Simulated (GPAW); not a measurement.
# HfN (Fm-3m) in GPAW: settings compared

One crystal, HfN, is run at these levels: PBEsol+D3(BJ)+ATM, PBEsol+D4; tasks: relaxation of cell and atoms.

Everything below comes from runs of GPAW 26.7.0. Logs are shortened: lines on timing, memory, paths and dates and some standing lists are left out, and cuts for length are marked. The log counts tension as positive stress, the text compression.

## Step 1: Starting point

It takes space group Fm-3m (No. 225, cubic). Conventional cell: a = 4.512 Å, b = 4.512 Å, c = 4.512 Å, α = 90.00°, β = 90.00°, γ = 90.00°. Hf (site symmetry m-3m) has 6 N at 2.26 Å as nearest neighbours. N (site symmetry m-3m) has 6 Hf at 2.26 Å as nearest neighbours.

## Step 2: Relaxation of cell and atoms, PBEsol+D3(BJ)+ATM

File run.py:

```python
from ase import Atoms
from ase.calculators.mixing import SumCalculator
from ase.filters import FrechetCellFilter
from ase.io import write
from ase.optimize import BFGS
from dftd3.ase import DFTD3
from gpaw import GPAW, PW, setup_paths

setup_paths.insert(0, '.')

atoms = Atoms(['Hf', 'N'],
              cell=[[0.0, 2.256, 2.256],
                    [2.256, 0.0, 2.256],
                    [2.256, 2.256, 0.0]],
              scaled_positions=[[0.0, 0.0, 0.0],
                                [0.5, 0.5, 0.5]],
              pbc=True)

calc = GPAW(mode=PW(800),
            xc='PBEsol',
            kpts={'size': (10, 10, 10), 'gamma': True},
            occupations={'name': 'fermi-dirac', 'width': 0.05},
            nbands=19,
            convergence={'density': 1e-05, 'forces': 0.0001},
            maxiter=150,
            txt='gpaw.txt')
atoms.calc = SumCalculator([calc, DFTD3(damping='d3bj', params_tweaks=dict(method='pbesol', atm=True))])
opt = BFGS(FrechetCellFilter(atoms), trajectory='relax.traj', logfile='-')
done = opt.run(fmax=0.02, steps=60)
calc.write('gs.gpw')
write('result.traj', atoms)
print('Converged:', done)
print('Cell:', atoms.cell.cellpar().round(4))
print('Volume:', round(atoms.get_volume(), 4))
print(atoms.get_scaled_positions().round(5))
```

Potentials or basis: PAW data sets generated in the run's folder for this functional, pw.

The run is started by

```console
> gpaw-setup -f PBEsol Hf N
> OMP_NUM_THREADS=1 python run.py
```

gpaw.txt:

```text
__  _  _
 | _ |_)|_||  |
 |__||  | ||/\| - 26.7.0

Input parameters:
  mode=PW(ecut=800.0),
  convergence={'density': 1e-05, 'forces': 0.0001},
  kpts=MonkhorstPack(size=(10, 10, 10), gamma=True),
  maxiter=150,
  nbands=19,
  occupations=Occupations(name='fermi-dirac', width=0.05),
  xc=XC(name='PBEsol')

Diagonalizing LCAO Hamiltonian
Converting LCAO to pw mode

              N

       Hf

Atoms  # Å, Bohr magnetons
|   | symbol |        x |        y |        z |    initial magnetic moments |
|---|--------|----------|----------|----------|-----------------------------|
| 0 |     Hf | 0.000000 | 0.000000 | 0.000000 | ( 0.0000,  0.0000,  0.0000) |
| 1 |      N | 2.256000 | 2.256000 | 2.256000 | ( 0.0000,  0.0000,  0.0000) |

Unit cell  # Å
| periodic |        x |        y |        z |  lengths |    angles |
|----------|----------|----------|----------|----------|-----------|
|      yes | 0.000000 | 2.256000 | 2.256000 | 3.190466 | 60.000000 |
|      yes | 2.256000 | 0.000000 | 2.256000 | 3.190466 | 60.000000 |
|      yes | 2.256000 | 2.256000 | 0.000000 | 3.190466 | 60.000000 |

Number of symmetries: 48
Symmetry operations  # r_c * U_cc + t_c -> r_c
|    | kind |            matrix            |
|----|------|------------------------------|
|  0 |  σ   |  1, 0, 0,  1, 0,-1,  1,-1, 0 |
|  1 |  C2  |  1, 0, 0,  1,-1, 0,  1, 0,-1 |
|  2 |  E   |  1, 0, 0,  0, 1, 0,  0, 0, 1 |
|  3 |  σ   |  1, 0, 0,  0, 0, 1,  0, 1, 0 |
|  4 |  C4  |  1, 0,-1,  1, 0, 0,  1,-1, 0 |
|  5 |  S6  |  1, 0,-1,  1,-1, 0,  1, 0, 0 |
|  6 |  σ   |  1, 0,-1,  0, 1,-1,  0, 0,-1 |
|  7 |  C3  |  1, 0,-1,  0, 0,-1,  0, 1,-1 |
|  8 |  S6  |  1,-1, 0,  1, 0, 0,  1, 0,-1 |
|  9 |  C4  |  1,-1, 0,  1, 0,-1,  1, 0, 0 |
| 10 |  C3  |  1,-1, 0,  0,-1, 1,  0,-1, 0 |
| 11 |  σ   |  1,-1, 0,  0,-1, 0,  0,-1, 1 |
| 12 |  σ   |  0, 1, 0,  1, 0, 0,  0, 0, 1 |
| 13 |  C4  |  0, 1, 0,  0, 1,-1, -1, 1, 0 |
| 14 |  C3  |  0, 1, 0,  0, 0, 1,  1, 0, 0 |
| 15 |  S6  |  0, 1, 0, -1, 1, 0,  0, 1,-1 |
| 16 |  C2  |  0, 1,-1,  1, 0,-1,  0, 0,-1 |
| 17 |  σ   |  0, 1,-1,  0, 1, 0, -1, 1, 0 |
| 18 |  S4  |  0, 1,-1,  0, 0,-1,  1, 0,-1 |
| 19 |  C4  |  0, 1,-1, -1, 1, 0,  0, 1, 0 |
| 20 |  C3  |  0, 0, 1,  1, 0, 0,  0, 1, 0 |
| 21 |  σ   |  0, 0, 1,  0, 1, 0,  1, 0, 0 |
| 22 |  S6  |  0, 0, 1,  0,-1, 1, -1, 0, 1 |
| 23 |  C4  |  0, 0, 1, -1, 0, 1,  0,-1, 1 |
| 24 |  S4  |  0, 0,-1,  1, 0,-1,  0, 1,-1 |
| 25 |  C3  |  0, 0,-1,  0, 1,-1,  1, 0,-1 |
| 26 |  C2  |  0, 0,-1,  0,-1, 0, -1, 0, 0 |
| 27 |  S6  |  0, 0,-1, -1, 0, 0,  0,-1, 0 |
| 28 |  S4  |  0,-1, 1,  1,-1, 0,  0,-1, 0 |
| 29 |  C4  |  0,-1, 1,  0, 0, 1, -1, 0, 1 |
| 30 |  C2  |  0,-1, 1,  0,-1, 0,  1,-1, 0 |
| 31 |  σ   |  0,-1, 1, -1, 0, 1,  0, 0, 1 |
| 32 |  C3  |  0,-1, 0,  1,-1, 0,  0,-1, 1 |
| 33 |  S6  |  0,-1, 0,  0, 0,-1, -1, 0, 0 |
[... 179 lines left out ...]
Fermi level: 13.814
Eigenvalues  # (at kpt = [0.000, 0.000, 0.000])
| band index |      eig [eV] | occ [0-2] |
|------------|---------------|-----------|
|          0 |       -48.714 |     2.000 |
|        ... |               |           |
|          3 |       -17.314 |     2.000 |
|          4 |        -3.660 |     2.000 |
|          5 |        10.805 |     2.000 |
|          6 |        10.805 |     2.000 |
|          7 |        10.805 |     2.000 |
|          8 |        13.400 |     1.999 |
[... 8 lines left out ...]
|         17 |        38.388 |     0.000 |
|         18 |        40.110 |     0.000 |

No gap
No difference between direct/indirect transitions

Stress tensor  # eV/Ang^3
|         x |        y |         z |
|-----------|----------|-----------|
|  0.010083 | 0.000000 | -0.000000 |
|  0.000000 | 0.010083 |  0.000000 |
| -0.000000 | 0.000000 |  0.010083 |

Forces  # eV/Ang
|        x |        y |        z |
|----------|----------|----------|
|  0.00000 | -0.00000 | -0.00000 |  # Hf   0
| -0.00000 | -0.00000 |  0.00000 |  # N    1

Interpolating wave functions to new cell

              N

       Hf

Atoms  # Å, Bohr magnetons
|   | symbol |         x |         y |        z |    initial magnetic moments |
|---|--------|-----------|-----------|----------|-----------------------------|
| 0 |     Hf | -0.000000 | -0.000000 | 0.000000 | ( 0.0000,  0.0000,  0.0000) |
| 1 |      N |  2.248991 |  2.248991 | 2.248991 | ( 0.0000,  0.0000,  0.0000) |

Unit cell  # Å
| periodic |        x |        y |        z |  lengths |    angles |
|----------|----------|----------|----------|----------|-----------|
|      yes | 0.000000 | 2.248991 | 2.248991 | 3.180554 | 60.000000 |
|      yes | 2.248991 | 0.000000 | 2.248991 | 3.180554 | 60.000000 |
|      yes | 2.248991 | 2.248991 | 0.000000 | 3.180554 | 60.000000 |

Number of symmetries: 48
Symmetry operations  # r_c * U_cc + t_c -> r_c
|    | kind |            matrix            |
|----|------|------------------------------|
|  0 |  σ   |  1, 0, 0,  1, 0,-1,  1,-1, 0 |
|  1 |  C2  |  1, 0, 0,  1,-1, 0,  1, 0,-1 |
|  2 |  E   |  1, 0, 0,  0, 1, 0,  0, 0, 1 |
|  3 |  σ   |  1, 0, 0,  0, 0, 1,  0, 1, 0 |
|  4 |  C4  |  1, 0,-1,  1, 0, 0,  1,-1, 0 |
|  5 |  S6  |  1, 0,-1,  1,-1, 0,  1, 0, 0 |
|  6 |  σ   |  1, 0,-1,  0, 1,-1,  0, 0,-1 |
|  7 |  C3  |  1, 0,-1,  0, 0,-1,  0, 1,-1 |
|  8 |  S6  |  1,-1, 0,  1, 0, 0,  1, 0,-1 |
|  9 |  C4  |  1,-1, 0,  1, 0,-1,  1, 0, 0 |
| 10 |  C3  |  1,-1, 0,  0,-1, 1,  0,-1, 0 |
| 11 |  σ   |  1,-1, 0,  0,-1, 0,  0,-1, 1 |
| 12 |  σ   |  0, 1, 0,  1, 0, 0,  0, 0, 1 |
| 13 |  C4  |  0, 1, 0,  0, 1,-1, -1, 1, 0 |
| 14 |  C3  |  0, 1, 0,  0, 0, 1,  1, 0, 0 |
| 15 |  S6  |  0, 1, 0, -1, 1, 0,  0, 1,-1 |
| 16 |  C2  |  0, 1,-1,  1, 0,-1,  0, 0,-1 |
| 17 |  σ   |  0, 1,-1,  0, 1, 0, -1, 1, 0 |
| 18 |  S4  |  0, 1,-1,  0, 0,-1,  1, 0,-1 |
| 19 |  C4  |  0, 1,-1, -1, 1, 0,  0, 1, 0 |
| 20 |  C3  |  0, 0, 1,  1, 0, 0,  0, 1, 0 |
| 21 |  σ   |  0, 0, 1,  0, 1, 0,  1, 0, 0 |
| 22 |  S6  |  0, 0, 1,  0,-1, 1, -1, 0, 1 |
| 23 |  C4  |  0, 0, 1, -1, 0, 1,  0,-1, 1 |
| 24 |  S4  |  0, 0,-1,  1, 0,-1,  0, 1,-1 |
| 25 |  C3  |  0, 0,-1,  0, 1,-1,  1, 0,-1 |
| 26 |  C2  |  0, 0,-1,  0,-1, 0, -1, 0, 0 |
| 27 |  S6  |  0, 0,-1, -1, 0, 0,  0,-1, 0 |
| 28 |  S4  |  0,-1, 1,  1,-1, 0,  0,-1, 0 |
| 29 |  C4  |  0,-1, 1,  0, 0, 1, -1, 0, 1 |
| 30 |  C2  |  0,-1, 1,  0,-1, 0,  1,-1, 0 |
| 31 |  σ   |  0,-1, 1, -1, 0, 1,  0, 0, 1 |
| 32 |  C3  |  0,-1, 0,  1,-1, 0,  0,-1, 1 |
| 33 |  S6  |  0,-1, 0,  0, 0,-1, -1, 0, 0 |
[... 177 lines left out ...]
Fermi level: 13.949
Eigenvalues  # (at kpt = [0.000, 0.000, 0.000])
| band index |      eig [eV] | occ [0-2] |
|------------|---------------|-----------|
|          0 |       -48.545 |     2.000 |
|        ... |               |           |
|          3 |       -17.143 |     2.000 |
|          4 |        -3.580 |     2.000 |
|          5 |        10.930 |     2.000 |
|          6 |        10.930 |     2.000 |
|          7 |        10.930 |     2.000 |
|          8 |        13.529 |     2.000 |
[... 8 lines left out ...]
|         17 |        38.719 |     0.000 |
|         18 |        40.451 |     0.000 |

No gap
No difference between direct/indirect transitions

Stress tensor  # eV/Ang^3
|         x |         y |         z |
|-----------|-----------|-----------|
| -0.006827 | -0.000000 | -0.000000 |
| -0.000000 | -0.006827 | -0.000000 |
| -0.000000 | -0.000000 | -0.006827 |

Forces  # eV/Ang
|        x |       y |        z |
|----------|---------|----------|
| -0.00000 | 0.00000 |  0.00000 |  # Hf   0
|  0.00000 | 0.00000 | -0.00000 |  # N    1

Interpolating wave functions to new cell

              N

       Hf

Atoms  # Å, Bohr magnetons
|   | symbol |         x |         y |         z |    initial magnetic moments |
|---|--------|-----------|-----------|-----------|-----------------------------|
| 0 |     Hf | -0.000000 | -0.000000 | -0.000000 | ( 0.0000,  0.0000,  0.0000) |
| 1 |      N |  2.240070 |  2.240070 |  2.240070 | ( 0.0000,  0.0000,  0.0000) |

Unit cell  # Å
| periodic |        x |         y |        z |  lengths |    angles |
|----------|----------|-----------|----------|----------|-----------|
|      yes | 0.000000 |  2.240070 | 2.240070 | 3.167938 | 60.000000 |
|      yes | 2.240070 | -0.000000 | 2.240070 | 3.167938 | 60.000000 |
|      yes | 2.240070 |  2.240070 | 0.000000 | 3.167938 | 60.000000 |

Number of symmetries: 48
Symmetry operations  # r_c * U_cc + t_c -> r_c
|    | kind |            matrix            |
|----|------|------------------------------|
|  0 |  σ   |  1, 0, 0,  1, 0,-1,  1,-1, 0 |
|  1 |  C2  |  1, 0, 0,  1,-1, 0,  1, 0,-1 |
|  2 |  E   |  1, 0, 0,  0, 1, 0,  0, 0, 1 |
|  3 |  σ   |  1, 0, 0,  0, 0, 1,  0, 1, 0 |
|  4 |  C4  |  1, 0,-1,  1, 0, 0,  1,-1, 0 |
|  5 |  S6  |  1, 0,-1,  1,-1, 0,  1, 0, 0 |
|  6 |  σ   |  1, 0,-1,  0, 1,-1,  0, 0,-1 |
|  7 |  C3  |  1, 0,-1,  0, 0,-1,  0, 1,-1 |
|  8 |  S6  |  1,-1, 0,  1, 0, 0,  1, 0,-1 |
|  9 |  C4  |  1,-1, 0,  1, 0,-1,  1, 0, 0 |
| 10 |  C3  |  1,-1, 0,  0,-1, 1,  0,-1, 0 |
| 11 |  σ   |  1,-1, 0,  0,-1, 0,  0,-1, 1 |
| 12 |  σ   |  0, 1, 0,  1, 0, 0,  0, 0, 1 |
| 13 |  C4  |  0, 1, 0,  0, 1,-1, -1, 1, 0 |
| 14 |  C3  |  0, 1, 0,  0, 0, 1,  1, 0, 0 |
| 15 |  S6  |  0, 1, 0, -1, 1, 0,  0, 1,-1 |
| 16 |  C2  |  0, 1,-1,  1, 0,-1,  0, 0,-1 |
| 17 |  σ   |  0, 1,-1,  0, 1, 0, -1, 1, 0 |
| 18 |  S4  |  0, 1,-1,  0, 0,-1,  1, 0,-1 |
| 19 |  C4  |  0, 1,-1, -1, 1, 0,  0, 1, 0 |
| 20 |  C3  |  0, 0, 1,  1, 0, 0,  0, 1, 0 |
| 21 |  σ   |  0, 0, 1,  0, 1, 0,  1, 0, 0 |
| 22 |  S6  |  0, 0, 1,  0,-1, 1, -1, 0, 1 |
| 23 |  C4  |  0, 0, 1, -1, 0, 1,  0,-1, 1 |
| 24 |  S4  |  0, 0,-1,  1, 0,-1,  0, 1,-1 |
| 25 |  C3  |  0, 0,-1,  0, 1,-1,  1, 0,-1 |
| 26 |  C2  |  0, 0,-1,  0,-1, 0, -1, 0, 0 |
| 27 |  S6  |  0, 0,-1, -1, 0, 0,  0,-1, 0 |
| 28 |  S4  |  0,-1, 1,  1,-1, 0,  0,-1, 0 |
| 29 |  C4  |  0,-1, 1,  0, 0, 1, -1, 0, 1 |
| 30 |  C2  |  0,-1, 1,  0,-1, 0,  1,-1, 0 |
| 31 |  σ   |  0,-1, 1, -1, 0, 1,  0, 0, 1 |
| 32 |  C3  |  0,-1, 0,  1,-1, 0,  0,-1, 1 |
| 33 |  S6  |  0,-1, 0,  0, 0,-1, -1, 0, 0 |
[... 177 lines left out ...]
Fermi level: 14.124
Eigenvalues  # (at kpt = [0.000, 0.000, 0.000])
| band index |      eig [eV] | occ [0-2] |
|------------|---------------|-----------|
|          0 |       -48.329 |     2.000 |
|        ... |               |           |
|          3 |       -16.923 |     2.000 |
|          4 |        -3.476 |     2.000 |
|          5 |        11.092 |     2.000 |
|          6 |        11.092 |     2.000 |
|          7 |        11.092 |     2.000 |
|          8 |        13.695 |     2.000 |
[... 8 lines left out ...]
|         17 |        39.146 |     0.000 |
|         18 |        40.888 |     0.000 |

No gap
No difference between direct/indirect transitions

Stress tensor  # eV/Ang^3
|         x |         y |         z |
|-----------|-----------|-----------|
| -0.029453 | -0.000000 |  0.000000 |
| -0.000000 | -0.029453 |  0.000000 |
|  0.000000 |  0.000000 | -0.029453 |

Forces  # eV/Ang
|       x |       y |        z |
|---------|---------|----------|
| 0.00000 | 0.00000 | -0.00000 |  # Hf   0
| 0.00000 | 0.00000 | -0.00000 |  # N    1

# Writing to gs.gpw (mode='')
```

It took 52 s on 1 thread of Arm Neoverse V2, shared host; peak memory 0.22 GiB.

What came out:

| Property | Result |
| --- | --- |
| Free energy | -21.2295 eV |
| Relaxed volume | 11.24 Å³/atom |
| Relaxed cell | a = 3.168 Å, b = 3.168 Å, c = 3.168 Å, α = 60.00°, β = 60.00°, γ = 60.00° |
| Space group after relaxing (to 0.05 Å) | Fm-3m (No. 225) |
| Energy gained by relaxing | 3.7 meV/atom |
| Ionic steps | 3 |
| Pressure after relaxing | 0.1 GPa |
| Band gap on the k mesh | none (metal or under the smearing width) |
| Dispersion energy per atom | -0.360 eV |

The path:
```tsv
step	energy change (eV)	largest force (eV/Å)	pressure (GPa)	volume (Å³)
1	0.0000	0.0000	-6.08	22.96
2	-0.0056	0.0000	-3.44	22.75
3	-0.0074	0.0000	0.09	22.48
```

Final structure:
```
CELL_PARAMETERS angstrom
0.00000 2.24007 2.24007
2.24007 0.00000 2.24007
2.24007 2.24007 0.00000
ATOMIC_POSITIONS crystal
Hf 0.00000 0.00000 0.00000
N 0.50000 0.50000 0.50000
```

Caveat: the real-space grid changes only in steps as the cell moves; pairwise dispersion overbinds metals, which lowers pressure and volume. Spin-orbit coupling is left out, which matters for the levels of Hf.

## Step 3: Relaxation of cell and atoms, PBEsol+D4

run.py, as its differences from that of step 2:

```diff
@@ -5,3 +5,3 @@
 from ase.optimize import BFGS
-from dftd3.ase import DFTD3
+from dftd4.ase import DFTD4
 from gpaw import GPAW, PW, setup_paths
@@ -26,3 +26,3 @@
             txt='gpaw.txt')
-atoms.calc = SumCalculator([calc, DFTD3(damping='d3bj', params_tweaks=dict(method='pbesol', atm=True))])
+atoms.calc = SumCalculator([calc, DFTD4(method='pbesol')])
 opt = BFGS(FrechetCellFilter(atoms), trajectory='relax.traj', logfile='-')
```

Potentials or basis: PAW data sets generated in the run's folder for this functional, pw.

The run is started by

```console
> gpaw-setup -f PBEsol Hf N
> OMP_NUM_THREADS=1 python run.py
```

Wall time 1.7 min (1 thread of Arm Neoverse V2, shared host); peak memory 0.26 GiB.

It converged, with:

```yaml
Free_energy: -20.8446 eV
Relaxed_volume: 11.31 Å³/atom
Relaxed_cell: a = 3.175 Å, b = 3.175 Å, c = 3.175 Å, α = 60.00°, β = 60.00°, γ = 60.00°
Space_group_after_relaxing_to_0.05_Å: Fm-3m (No. 225)
Energy_gained_by_relaxing: 1.6 meV/atom
Ionic_steps: 3
Pressure_after_relaxing: 0.0 GPa
Band_gap_on_the_k_mesh: none (metal or under the smearing width)
Dispersion_energy_per_atom: -0.165 eV
```

Step by step:
```csv
step,energy change (eV),largest force (eV/Å),pressure (GPa),volume (Å³)
1,0.0000,0.0000,-4.25,22.96
2,-0.0026,0.0000,-2.41,22.81
3,-0.0033,0.0000,0.04,22.62
```

Final structure:
```yaml
crystal:
  lattice:
    - [0.00000, 2.24481, 2.24481]
    - [2.24481, 0.00000, 2.24481]
    - [2.24481, 2.24481, 0.00000]
  atoms:
    - { symbol: Hf, position: [0.00000, 0.00000, 0.00000] }
    - { symbol: N, position: [0.50000, 0.50000, 0.50000] }
```

Levels at points of the mesh, in eV from the Fermi level:
```
           k point  band 5  band 6  band 7  band 8  band 9  band 10  band 11  band 12
(0.00, 0.00, 0.00)  -17.56   -3.03   -3.03   -3.03   -0.42    -0.42    -0.42     1.94
(0.50, 0.00, 0.00)  -14.71   -9.04   -6.31   -6.31    3.33     3.75     3.75     4.49
(0.50, 0.50, 0.00)  -16.46   -5.45   -3.97   -3.70   -3.70     4.13     5.63     5.63
(0.50, 0.50, 0.50)  -14.71   -9.04   -6.31   -6.31    3.33     3.75     3.75     4.49
```

Caveat: the real-space grid changes only in steps as the cell moves; pairwise dispersion overbinds metals, which lowers pressure and volume. The run has no spin-orbit coupling, so splittings on Hf are missing.
